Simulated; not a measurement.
Crystal: P2W.

```
W P
1.0
     4.25000   -1.58400    0.00000
     4.25000    1.58400    0.00000
    -3.66134    0.00000    6.50659
W P
2 4
Direct
  0.15820 0.15820 0.70650
  0.84180 0.84180 0.29350
  0.40120 0.40120 0.60320
  0.59880 0.59880 0.39680
  0.86200 0.86200 0.97590
  0.13800 0.13800 0.02410
```

* Program: an electronic-structure code
* Task: relaxation of cell and atoms
* Functional: PBEsol
* Potentials or basis: built-in PAW
* Cutoff: 420 eV (not typed: the program's choice for these potentials)
* k mesh: 9 × 9 × 4
* Occupations: fermi-dirac, width 0.05 eV
* Spin: no spin polarisation
* Hubbard terms: W d U = 2 eV

At the start: volume 14.60 Å³/atom.

Question: How do energy, volume and symmetry change on relaxing?

Answer: It ends after 8 steps and the volume is 14.40 Å³/atom (-1.3 %); space group C2/m (No. 12, to 0.05 Å).

Step by step:
```tsv
step	energy change (eV)	largest force (eV/Å)	volume (Å³)
1	0.0000	0.1711	87.60
2	-0.0122	0.0859	86.00
3	-0.0142	0.0552	86.43
4	-0.0150	0.0261	86.44
5	-0.0150	0.0127	86.42
6	-0.0150	0.0084	86.42
7	-0.0150	0.0024	86.43
8	-0.0147	0.0024	86.43
```

Final structure:
```xyz
6
Lattice="4.2266 -1.5731 0.0007 4.2266 1.5731 0.0007 -3.6401 0.0000 6.4989" Properties=species:S:1:pos:R:3 pbc="T T T"
W    -1.2361    0.0000    4.5905
W     6.0491    0.0000    1.9098
P     1.1871    0.0000    3.8996
P     3.6260    0.0000    2.6007
P     3.7325    0.0000    6.3411
P     1.0805    0.0000    0.1591
```

Caveat: the plane-wave basis is chosen anew once the cell has moved, so the energies of steps on either side of that aren't comparable; U without spin polarisation on a metal has little footing; the PAW data sets come from PBE, with cores solved anew for the run's functional, which leaves a small shift of forces and pressure; the U is typed as a test and isn't derived for this compound.

Run time: the PBEsol+U cell relaxation behind this (6 atoms in its input) took 52 s of wall time on 2 threads of Intel Xeon Platinum 8488C (Sapphire Rapids), with a peak memory of 0.74 GiB. The command was `dft run input.yaml --threads 2 --pin off --max-ram 5632MiB --backend cpu --events-out ev --progress --plain --runs-dir out`. The host was shared, so the time is rough. The program was a development build.
